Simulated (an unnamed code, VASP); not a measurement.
# Te2Mo: VASP beside the unnamed code, part 2 of 2

Wanted: the spread between two codes on one cell, functional and k mesh. The cell is taken from a series of runs on this material, whose earlier steps may have relaxed, scaled, displaced or heated it; both programs get it as it stands.

VASP 6.6.1 and the unnamed code.

So far: The structure; the unnamed code: single point, PBEsol, spin-orbit coupling.

## 3. VASP: single point, PBEsol, spin-orbit coupling

Level of this step: PBEsol, spin-orbit coupling, no spin polarisation; plane waves and PAW (Te, Mo_sv) (VASP).

The same cell, functional, mesh and smearing now go to VASP, with its own data sets.

Lines of VASP's logs that name or quote its potential files are left out.

File INCAR:

```
SYSTEM = Te2Mo
PREC = Accurate
ENCUT = 400
EDIFF = 1E-06
NELM = 200
ISMEAR = -1
SIGMA = 0.02
LREAL = .FALSE.
ALGO = Normal
GGA = PS
LNONCOLLINEAR = .TRUE.
MAGMOM = 0 0 0 0 0 0 0 0 0 0 0 0 0 0 0 0 0 0 0 0 0 0 0 0 0 0 0 0 0 0 0 0 0 0 0 0
NBANDS = 128
GGA_COMPAT = .FALSE.
LASPH = .TRUE.
LSORBIT = .TRUE.
LMAXMIX = 4
LORBIT = 11
LWAVE = .FALSE.
LCHARG = .FALSE.
ISIF = 2
LDIPOL = .TRUE.
IDIPOL = 3
DIPOL = 0.5 0.5 0.5
LVHAR = .TRUE.
EFERMI = MIDGAP
NELMDL = -8
KPAR = 2
```

File POSCAR:

```
Te2Mo
1.0
    3.4364759577      0.0000000000      0.0000000000
   -1.7182379789      2.9760754789      0.0000000000
    0.0000000000      0.0000000000     70.5000000000
Te Mo
8 4
Direct
    0.3333333332      0.6666666666      0.3323886752
    0.3333333332      0.6666666666      0.3839389242
    0.6666666666      0.3333333332      0.4270085572
    0.6666666666      0.3333333332      0.4784922028
    0.3333333332      0.6666666666      0.5215077972
    0.3333333332      0.6666666666      0.5729914428
    0.6666666666      0.3333333332      0.6160610758
    0.6666666666      0.3333333332      0.6676113248
    0.6666666666      0.3333333332      0.3581347587
    0.3333333332      0.6666666666      0.4527494713
    0.6666666666      0.3333333332      0.5472505287
    0.3333333332      0.6666666666      0.6418652413
```

File KPOINTS:

```
Automatic mesh
0
Gamma
6 6 1
0 0 0
```

PAW data sets: Te and Mo_sv (PBE family, release 64).

Started as:

```
> mpirun -np 2 vasp_ncl
```

Numbers of over 12 decimals in the logs are rounded to 6 here.

The log of the run:

```text
[banner, memory and clock lines left out]
running    2 mpi-ranks, on    1 nodes
 distrk:  each k-point on    1 cores,    2 groups
 distr:  one band on    1 cores,    1 groups

 POSCAR found type information on POSCAR TeMo
 POSCAR found :  2 types and      12 ions
|                                                                             |
|               ----> ADVICE to this user running VASP <----                  |
|                                                                             |
|     You enforced a specific xc type in the INCAR file but a different       |
|     [... a line on the potential file left out ...]
|     I HOPE YOU KNOW WHAT YOU ARE DOING!                                     |
|                                                                             |

 LDA part: xc-table for (Slater+PW92), standard interpolation
|                                                                             |
|           W    W    AA    RRRRR   N    N  II  N    N   GGGG   !!!           |
|           W    W   A  A   R    R  NN   N  II  NN   N  G    G  !!!           |
|           W    W  A    A  R    R  N N  N  II  N N  N  G       !!!           |
|           W WW W  AAAAAA  RRRRR   N  N N  II  N  N N  G  GGG   !            |
|           WW  WW  A    A  R   R   N   NN  II  N   NN  G    G                |
|           W    W  A    A  R    R  N    N  II  N    N   GGGG   !!!           |
|                                                                             |
|     One of the lattice vectors is very long (>50 A), but AMIN is rather     |
|     large. This can spoil convergence since charge sloshing might occur     |
|     along the long lattice vector. If problems with convergence are         |
|     observed, try to decrease AMIN to a smaller value (e.g. 0.01).          |
|     Note: This warning only applies if the self-consistency cycle is        |
|     used.                                                                   |
|                                                                             |

 POSCAR, INCAR and KPOINTS ok, starting setup
 FFT: planning ... GRIDC
 FFT: planning ... GRID_SOFT
 FFT: planning ... GRID
 WAVECAR not read
 entering main loop
       N       E                     dE             d eps       ncg     rms          rms(c)
DAV:   1     0.740736317185E+03    0.74074E+03   -0.45140E+04  2256   0.106E+03
DAV:   2    -0.148499153592E+02   -0.75559E+03   -0.73370E+03  2224   0.271E+02
DAV:   3    -0.792499585025E+02   -0.64400E+02   -0.62867E+02  2160   0.689E+01
DAV:   4    -0.824378199672E+02   -0.31879E+01   -0.31465E+01  2456   0.142E+01
DAV:   5    -0.825410181683E+02   -0.10320E+00   -0.10248E+00  2504   0.267E+00
DAV:   6    -0.825442310042E+02   -0.32128E-02   -0.32054E-02  2472   0.431E-01
DAV:   7    -0.825443624161E+02   -0.13141E-03   -0.13125E-03  2504   0.830E-02
DAV:   8    -0.825443700869E+02   -0.76708E-05   -0.76634E-05  2288   0.161E-02    0.364E+01
DAV:   9    -0.805726187563E+02    0.19718E+01   -0.11666E+01  1960   0.137E+01    0.143E+01
DAV:  10    -0.803589042230E+02    0.21371E+00   -0.75196E+00  2016   0.991E+00    0.955E+00
DAV:  11    -0.796948111673E+02    0.66409E+00   -0.21793E+00  1992   0.573E+00    0.597E+00
DAV:  12    -0.797037650929E+02   -0.89539E-02   -0.32972E-01  2104   0.169E+00    0.215E+00
DAV:  13    -0.796943883285E+02    0.93768E-02   -0.19966E-02  2200   0.616E-01    0.140E+00
DAV:  14    -0.796943328108E+02    0.55518E-04   -0.28621E-03  2184   0.206E-01    0.893E-01
[...]
DAV:  25    -0.796932257083E+02   -0.37652E-04   -0.21174E-06  1432   0.218E-03    0.309E-03
DAV:  26    -0.796932454302E+02   -0.19722E-04   -0.78745E-07  1328   0.129E-03    0.112E-03
DAV:  27    -0.796932488456E+02   -0.34153E-05   -0.30397E-08  1112   0.546E-04    0.525E-04
DAV:  28    -0.796932575195E+02   -0.86739E-05   -0.31284E-08  1104   0.436E-04    0.790E-04
DAV:  29    -0.796932638628E+02   -0.63433E-05   -0.64072E-08  1168   0.477E-04    0.903E-04
DAV:  30    -0.796932652160E+02   -0.13532E-05    0.78776E-09  1016   0.223E-04    0.860E-04
DAV:  31    -0.796932678801E+02   -0.26642E-05   -0.22535E-09  1080   0.240E-04    0.179E-04
DAV:  32    -0.796932683866E+02   -0.50645E-06    0.22206E-09  1088   0.191E-04
   1 F= -.79693268E+02 E0= -.79693268E+02  d E =-.180477E-07  mag=     0.0000    -0.0000     0.0000
```

Parts of OUTCAR (step 3):

```text
ion  position               nearest neighbor table
   1  0.333  0.667  0.332-   9 2.69   9 2.69   9 2.69   2 3.63
   2  0.333  0.667  0.384-   9 2.69   9 2.69   9 2.69   3 3.63   3 3.63   3 3.63   1 3.63
   3  0.667  0.333  0.427-  10 2.69  10 2.69  10 2.69   2 3.63   2 3.63   2 3.63   4 3.63
   4  0.667  0.333  0.478-  10 2.69  10 2.69  10 2.69   5 3.62   5 3.62   5 3.62   3 3.63
   5  0.333  0.667  0.522-  11 2.69  11 2.69  11 2.69   4 3.62   4 3.62   4 3.62   6 3.63
   6  0.333  0.667  0.573-  11 2.69  11 2.69  11 2.69   7 3.63   7 3.63   7 3.63   5 3.63
   7  0.667  0.333  0.616-  12 2.69  12 2.69  12 2.69   6 3.63   6 3.63   6 3.63   8 3.63
   8  0.667  0.333  0.668-  12 2.69  12 2.69  12 2.69   7 3.63
   9  0.667  0.333  0.358-   1 2.69   1 2.69   1 2.69   2 2.69   2 2.69   2 2.69
  10  0.333  0.667  0.453-   3 2.69   3 2.69   3 2.69   4 2.69   4 2.69   4 2.69
  11  0.667  0.333  0.547-   6 2.69   6 2.69   6 2.69   5 2.69   5 2.69   5 2.69
  12  0.333  0.667  0.642-   8 2.69   8 2.69   8 2.69   7 2.69   7 2.69   7 2.69

  LATTYP: Found a hexagonal cell.
 ALAT       =     3.4364759577
 C/A-ratio  =    20.5152024538

 Subroutine GETGRP returns: Found 12 space group operations
 (whereof 12 operations were pure point group operations)

The static configuration has the point symmetry D_3d.

 Found      7 irreducible k-points:

   k-points           NKPTS =      7   k-points in BZ     NKDIM =      7   number of bands    NBANDS=    128

   dimension x,y,z NGX =    24 NGY =   24 NGZ =  480
   dimension x,y,z NGXF=    48 NGYF=   48 NGZF=  960

   ENCUT  =  400.0 eV  29.40 Ry    5.42 a.u.   5.60  5.60114.97*2*pi/ulx,y,z

   NELECT =     104.0000    total number of electrons

 k-points in reciprocal lattice and weights: Automatic mesh
   0.00000000  0.00000000  0.00000000       0.028
   0.16666667 -0.00000000  0.00000000       0.167
   0.33333333 -0.00000000  0.00000000       0.167
   0.50000000  0.00000000  0.00000000       0.083
   0.16666667  0.16666667  0.00000000       0.167
   0.33333333  0.16666667  0.00000000       0.333
   0.33333333  0.33333333  0.00000000       0.056

 dipolmoment           0.000000      0.000000      0.000000 electrons x Angstroem

 average (electrostatic) potential at core
       1 -93.4276       2 -93.4594       3 -93.4698       4 -93.4678       5 -93.4678
       6 -93.4698       7 -93.4594       8 -93.4276       9 -80.6195      10 -80.6152
      11 -80.6152      12 -80.6195

 E-fermi :   1.0459

 k-point     1 :       0.0000    0.0000    0.0000
  band No.  band energies     occupation
    ...
    100       0.7016      1.00000
    101       0.7266      1.00000
    102       0.7266      1.00000
    103       0.7475      1.00000
    104       0.7475      1.00000
    105       3.3524      0.00000
    106       3.3524      0.00000
    107       3.3909      0.00000
    108       3.3909      0.00000
    109       3.4588      0.00000
    ...

 k-point     2 :       0.1667   -0.0000    0.0000
  band No.  band energies     occupation
    ...
    100       0.1943      1.00000
    101       0.2747      1.00000
    102       0.2747      1.00000
    103       0.4086      1.00000
    104       0.4086      1.00000
    105       2.5053      0.00000
    106       2.5053      0.00000
    107       2.5560      0.00000
    108       2.5560      0.00000
    109       2.6516      0.00000
    ...

 k-point     3 :       0.3333   -0.0000    0.0000
  band No.  band energies     occupation
    ...
    100      -0.0853      1.00000
    101      -0.0037      1.00000
    102      -0.0037      1.00000
    103       0.0456      1.00000
    104       0.0456      1.00000
    105       1.7775      0.00000
    106       1.7775      0.00000
    107       1.9060      0.00000
    108       1.9060      0.00000
    109       2.0977      0.00000
    ...

  Total        6.4235696      6.4235696      5.5686368     -0.0000000      0.0000000      0.0000000
  in kB       14.2738341     14.2738341     12.3740853     -0.0000000      0.0000000      0.0000000
  external PRESSURE =      13.6405845 kB  Pullay stress =       0.0000000 kB

  energy-cutoff  :      400.00
  volume of cell :      721.02
      direct lattice vectors                 reciprocal lattice vectors
     3.436475958  0.000000000  0.000000000     0.290995779  0.168006492  0.000000000
    -1.718237979  2.976075479  0.000000000     0.000000000  0.336012983  0.000000000
     0.000000000  0.000000000 70.500000000     0.000000000  0.000000000  0.014184397

 POSITION                                       TOTAL-FORCE (eV/Angst)
 -----------------------------------------------------------------------------------
     -0.00000      1.98405     23.43340         0.000000      0.000000     -0.167950
     -0.00000      1.98405     27.06769         0.000000      0.000000      0.004820
      1.71824      0.99203     30.10410         0.000000      0.000000     -0.040843
      1.71824      0.99203     33.73370         0.000000      0.000000      0.033204
     -0.00000      1.98405     36.76630         0.000000     -0.000000     -0.033204
     -0.00000      1.98405     40.39590         0.000000      0.000000      0.040843
      1.71824      0.99203     43.43231         0.000000     -0.000000     -0.004820
      1.71824      0.99203     47.06660         0.000000      0.000000      0.167950
      1.71824      0.99203     25.24850        -0.000000     -0.000000     -0.087468
     -0.00000      1.98405     31.91884         0.000000      0.000000     -0.005595
      1.71824      0.99203     38.58116        -0.000000     -0.000000      0.005595
     -0.00000      1.98405     45.25150         0.000000      0.000000      0.087468
 -----------------------------------------------------------------------------------
    total drift:                                0.000002      0.000003      0.000000

  FREE ENERGIE OF THE ION-ELECTRON SYSTEM (eV)
  ---------------------------------------------------
  free  energy   TOTEN  =       -79.6932683866 eV

  energy  without entropy=      -79.6932683685  energy(sigma->0) =      -79.69326838

 vacuum level on the upper side and lower side of the slab         5.294         5.294

 Spin-Orbit-Coupling matrix elements
 Ion:    1  E_soc:     -0.1977005
 Ion:    2  E_soc:     -0.1998008
 Ion:    3  E_soc:     -0.1999887
 Ion:    4  E_soc:     -0.2000313
 Ion:    5  E_soc:     -0.2000313
 Ion:    6  E_soc:     -0.1999887
 Ion:    7  E_soc:     -0.1998008
 Ion:    8  E_soc:     -0.1977005
 Ion:    9  E_soc:     -0.2050278
 Ion:   10  E_soc:     -0.2054853
 Ion:   11  E_soc:     -0.2054853
 Ion:   12  E_soc:     -0.2050278

 total charge
# of ion       s       p       d       tot
------------------------------------------
    1        1.385   1.995   0.069   3.448
    2        1.388   1.985   0.075   3.448
    3        1.388   1.985   0.075   3.448
    4        1.388   1.985   0.075   3.449
    5        1.388   1.985   0.075   3.449
    6        1.388   1.985   0.075   3.448
    7        1.388   1.985   0.075   3.448
    8        1.385   1.995   0.069   3.448
    9        2.262   6.160   4.043  12.466
   10        2.263   6.160   4.049  12.472
   11        2.263   6.160   4.049  12.472
   12        2.262   6.160   4.043  12.466
--------------------------------------------------
tot         20.149  40.541  16.773  77.463

 magnetization (x)
# of ion       s       p       d       tot
------------------------------------------
    1       -0.000  -0.000  -0.000  -0.000
    2        0.000   0.000   0.000   0.000
    3       -0.000   0.000   0.000  -0.000
    4        0.000   0.000  -0.000  -0.000
    5        0.000   0.000  -0.000  -0.000
    6       -0.000   0.000   0.000  -0.000
    7        0.000   0.000  -0.000   0.000
    8       -0.000  -0.000  -0.000  -0.000
    9        0.000   0.000   0.000   0.000
   10        0.000  -0.000   0.000  -0.000
   11        0.000  -0.000   0.000   0.000
   12        0.000   0.000   0.000   0.000
--------------------------------------------------
tot         -0.000  -0.000  -0.000  -0.000

 magnetization (y)
# of ion       s       p       d       tot
------------------------------------------
    1        0.000   0.000   0.000   0.000
    2       -0.000   0.000   0.000  -0.000
    3       -0.000   0.000   0.000   0.000
    4        0.000  -0.000   0.000  -0.000
    5        0.000  -0.000   0.000  -0.000
    6       -0.000   0.000   0.000   0.000
    7       -0.000   0.000   0.000  -0.000
    8       -0.000   0.000   0.000   0.000
    9       -0.000  -0.000   0.000  -0.000
   10       -0.000   0.000   0.000   0.000
   11       -0.000   0.000  -0.000  -0.000
   12        0.000  -0.000   0.000   0.000
--------------------------------------------------
tot         -0.000   0.000   0.000  -0.000

 magnetization (z)
# of ion       s       p       d       tot
------------------------------------------
    1        0.000   0.000   0.000   0.000
    2        0.000   0.000   0.000   0.000
    3        0.000   0.000   0.000   0.000
    4        0.000   0.000   0.000   0.000
    5        0.000   0.000   0.000   0.000
    6        0.000   0.000   0.000   0.000
    7        0.000   0.000   0.000   0.000
    8        0.000   0.000   0.000   0.000
    9        0.000   0.000   0.000   0.000
   10        0.000   0.000   0.000   0.000
   11        0.000   0.000   0.000   0.000
   12        0.000   0.000   0.000   0.000
--------------------------------------------------
tot          0.000   0.000   0.000   0.000

[... 3 further parts left out ...]
```

This run has no spin polarisation, so a moment on Mo, if there is one, isn't seen.

## 4. Differences

Known differences besides the potentials themselves: spin-orbit coupling enters by fully relativistic files in the unnamed code and inside the spheres in VASP; the unnamed code cuts the interaction across the vacuum, VASP repeats the sheet with a dipole correction (LDIPOL); the data sets hold 184 valence electrons in the unnamed code (on its fully relativistic PAW (standard-fr) files) and 104 in VASP; the cutoff is 420 eV in the unnamed code and 400 eV in VASP; the unnamed code makes its cores anew for this functional, VASP keeps those of its PBE data sets. Total energies have different zeros and are not compared.

Compared:

| quantity | unnamed code | VASP | difference |
| --- | --- | --- | --- |
| gap on the k mesh (eV) | 0.632 | 0.625 | +0.007 |

Forces on 9 of the 12 atoms, those with the largest forces and the largest differences (eV/Å; atoms numbered as in POSCAR):

| atom | unnamed code x, y, z | VASP x, y, z |
| --- | --- | --- |
| Te1 | 0.000, 0.000, -0.132 | 0.000, 0.000, -0.168 |
| Te2 | 0.000, 0.000, -0.033 | 0.000, 0.000, 0.005 |
| Te3 | 0.000, 0.000, -0.003 | 0.000, 0.000, -0.041 |
| Te4 | 0.000, 0.000, -0.005 | 0.000, 0.000, 0.033 |
| Te5 | 0.000, 0.000, 0.005 | 0.000, 0.000, -0.033 |
| Te6 | 0.000, 0.000, 0.003 | 0.000, 0.000, 0.041 |
| Te8 | 0.000, 0.000, 0.132 | 0.000, 0.000, 0.168 |
| Mo9 | 0.000, 0.000, -0.086 | 0.000, 0.000, -0.087 |
| Mo12 | 0.000, 0.000, 0.086 | 0.000, 0.000, 0.087 |

The forces differ by 18 meV/Å r.m.s., which is 38.4 % of the r.m.s. force of 0.046 eV/Å (both taken over all components). A gap on the mesh is an upper bound, since the band edges may lie between its points. Where the cell holds vacuum, a pressure given here is an average over it and none of the material.

## 5. Outcome

```yaml
r_m_s_force_difference_single_point_pbesol_spin_orbit_coupling: 18 meV/Å
```

The r.m.s. force difference is 18 meV/Å (single point, PBEsol, spin-orbit coupling), beyond the 12 meV/Å picked in this series as the mark of a large difference. The data sets hold unlike numbers of valence electrons (184 in the unnamed code and 104 in VASP), so part of the differences may come from the potentials. What causes the difference of the single point, PBEsol, spin-orbit coupling pair stays open here. VASP runs on this material, other cells and data sets included, that failed, so that no pair exists: single point, PBEsol (timeout). How closely two codes agree says nothing of how well the functional describes the real material.

[Lines on the potential files, build, host, timing and source positions are cut from VASP's logs without a mark.]

[Logs are printed without paths, hosts, clocks, repeated set-up lines and the standing remarks that a program may print on its own settings, such as how far it seeks lower states.]

[Hosts, paths, dates, database ids (printed as entryN), source tags and the programs' standing remarks are cut or masked in the printed files.]

[VASP runs that did not converge can be left out without a line of their own.]
